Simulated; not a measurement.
Runs of the program on MnAu. The structure is cubic, space group Pm-3m (No. 221). Conventional cell: a = 3.208 Å, b = 3.208 Å, c = 3.208 Å, α = 90.00°, β = 90.00°, γ = 90.00°. Au (site symmetry m-3m) has 8 Mn at 2.78 Å as nearest neighbours. Mn (site symmetry m-3m) has 8 Au at 2.78 Å as nearest neighbours. The cell comes from a database or a generator and needn't be the stable form of this composition.

```csv
task,spin,fixed moment (μB),k mesh,points for each segment of the path,gap on the mesh (eV),pressure (GPa),moment (μB)
single point,"collinear, ferromagnetic start",4.0,7 × 7 × 7,-,-,-7.0,4.00
single point,"collinear, ferromagnetic start",5.0,7 × 7 × 7,-,-,1.6,5.00
single point,"collinear, ferromagnetic start",8.0,7 × 7 × 7,-,-,51.6,8.00
band structure,"collinear, ferromagnetic start",-,8 × 8 × 8,14,none,-6.1,(b)
band structure,"non-collinear, ferromagnetic start, SOC",-,8 × 8 × 8,14,none,-7.1,(a)
single point,"collinear, ferromagnetic start",1.0,7 × 7 × 7,-,-,-22.9,1.00
single point,"collinear, ferromagnetic start",2.0,7 × 7 × 7,-,-,-19.1,2.00
single point,"collinear, program default start",0.0,7 × 7 × 7,-,-,(c),0.00
```

Alike in all rows: level PBEsol; potentials or basis built-in PAW; cell as given; cutoff (eV) 420; smearing fermi-dirac 0.05 eV.

**Question.** Estimate the missing entries.

**Answer.** (a) 4.04; (b) 4.06; (c) -24.7.

Caveats: the PAW data sets come from PBE, with cores solved anew for the run's functional, which leaves a small shift of forces and pressure; the thresholds are loose for stress (some runs); the total moment is fixed, so each spin has its own Fermi level (some runs); the pressure on the cell as given is tens of GPa (some runs); spin-orbit coupling is left out, which moves the levels of the heavy elements (some runs).

A k mesh can miss the band edges, and rows without SOC leave out spin-orbit coupling on Au.

A gap of «none» marks a metal or a gap under the smearing width.

Wall times with 2 atoms in the input: PBEsol single point (6 runs), 1.3 to 1.9 s each; PBEsol band structure, 4.1 s; PBEsol band structure with spin-orbit coupling, 23 s. They ran on 2 threads of Intel Xeon Platinum 8375C (Ice Lake). Launch command: `dft run input.yaml --threads 2 --pin off --max-ram 5632MiB --backend cpu --events-out ev --progress --plain --runs-dir out`. Each time covers all that its run computed. The hosts were shared, so the times are rough. The program was a development build.
